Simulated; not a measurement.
Sr3SnO:

```xyz
5
Lattice="5.1200 0.0000 0.0000 0.0000 5.1200 0.0000 0.0000 0.0000 5.1200" Properties=species:S:1:pos:R:3 pbc="T T T"
Sn    0.0000    0.0000    0.0000
Sr    2.5600    2.5600    0.0000
Sr    2.5600    0.0000    2.5600
Sr    0.0000    2.5600    2.5600
O     2.5600    2.5600    2.5600
```

Base run:

* Program: an electronic-structure code
* Functional: rPW86-PBE
* Potentials or basis: built-in PAW
* Cutoff: 420 eV (not typed: the program's choice for these potentials)
* k mesh: 5 × 5 × 5
* Occupations: fermi-dirac, width 0.05 eV
* Spin: no spin polarisation

Its results: band gap on the k mesh none (metal or under the smearing width); pressure 2.9 GPa.

The run is repeated on the same cell with these changes: functional from rPW86-PBE to PBE; cutoff from 420 eV (not typed: the program's choice for these potentials) to 600 eV. What comes out?

Band gap on the k mesh none (metal or under the smearing width); pressure 1.4 GPa.

Caveats: spin-orbit coupling is left out, which moves the levels of the heavy elements (some runs); the PAW data sets come from PBE, with cores solved anew for the run's functional, which leaves a small shift of forces and pressure (some runs).

Wall-clock times with 5 atoms in the input: PBE single point, 2.3 s; rPW86-PBE band structure, 7.2 s. They ran on 2 threads of Arm Neoverse V1. The times give a sense of scale, and aren't a controlled comparison. The hosts were shared, so the times are rough. The program was a development build.
